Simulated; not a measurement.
The system is TiAu.

```xyz
2
Lattice="2.9865 0.0000 0.0000 -1.4932 2.5864 0.0000 0.0000 0.0000 4.5540" Properties=species:S:1:pos:R:3 pbc="T T T"
Au    0.0000    1.7242    2.2770
Ti    0.0000    0.0000    0.0000
```

Measurements of this composition are mostly on another form, of space group No. 51.

Program: an electronic-structure code. Alike in all runs: task band structure; potentials or basis built-in PAW; no spin polarisation; cell as given; smearing fermi-dirac 0.05 eV.

Q: Order these runs on this cell by their pressure, lowest first.
A. level PBEsol; k mesh 10 × 10 × 6; cutoff (eV) 420; mesh quality not flagged
B. level r2SCAN; k mesh 6 × 6 × 4; cutoff (eV) 500; mesh quality coarse
C. level LDA; k mesh 6 × 6 × 4; cutoff (eV) 420; mesh quality coarse

A: C (-11.3 GPa), A (-7.3 GPa), B (-3.5 GPa).

Caveats: some runs use coarse meshes; the PAW data sets come from PBE, with cores solved anew for the run's functional, which leaves a small shift of forces and pressure.

Not every run made on this cell is shown here.

Wall times with 2 atoms in the input: LDA band structure, 5.1 s on 2 threads of Arm Neoverse V1; r2SCAN band structure, 6.7 s on 2 threads of Arm Neoverse V1; PBEsol band structure, 7 s on 2 threads of AMD EPYC 7R43 (Zen 3). This isn't a like-for-like benchmark. The hosts were shared with other jobs. The program was a development build.
